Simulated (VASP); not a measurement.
The system is SiO2.

```
Si O
1.0
     4.94479    0.00000    0.00000
    -2.47240    4.28232    0.00000
     0.00000    0.00000    5.43951
Si O
3 6
Cartesian
  2.6244 0.0000 1.8132
  3.6326 2.2728 3.6264
  1.1602 2.0095 0.0000
  1.6842 0.6164 0.6407
  3.5689 1.1504 2.4539
  2.1641 2.5156 4.2671
  -0.3083 1.7667 4.7988
  -0.7882 3.6660 2.9856
  1.0965 3.1320 1.1724
```

Base run:

```yaml
Program: VASP 6.6.1
Functional: r2SCAN
Potentials_or_basis: VASP PAW PBE potentials, release 64 (Si, O)
Cutoff: 520 eV
k_mesh: 6 × 6 × 4
Occupations: gaussian, width 0.02 eV
Spin: no spin polarisation
```

Its results: band gap on the k mesh 6.49 eV, indirect (least direct gap 6.79 eV); pressure -2.7 GPa; largest force 0.191 eV/Å.

Task: The run is repeated on the same cell with these changes: functional from r2SCAN to PBEsol; potentials or basis from VASP PAW PBE potentials, release 64 (Si, O) to VASP PAW PBE potentials, release 64 (Si, O_h); cutoff from 520 eV to 900 eV. What comes out?

Result: Band gap on the k mesh 5.73 eV, indirect (least direct gap 6.04 eV); pressure -0.4 GPa; largest force 0.019 eV/Å.

Caveats: the PAW data sets were made with another functional, which shifts forces and pressure a little; the cell was measured hot, at 923 K; the cutoff is under 1.25 times the usual one of these potentials, so pressure, stress and relaxed cells hold a basis-set (Pulay) error (some runs).

A k mesh can miss the band edges.

Wall-clock times with 9 atoms in the input: PBEsol single point, 3.9 min; r2SCAN single point, 11 min. They ran on one MPI rank of AMD EPYC 9R14 (Zen 4). Launch command: `mpirun -np 1 vasp_std > vasp.out`. The times give a sense of scale, and aren't a controlled comparison. The hosts were shared, so the times are rough.
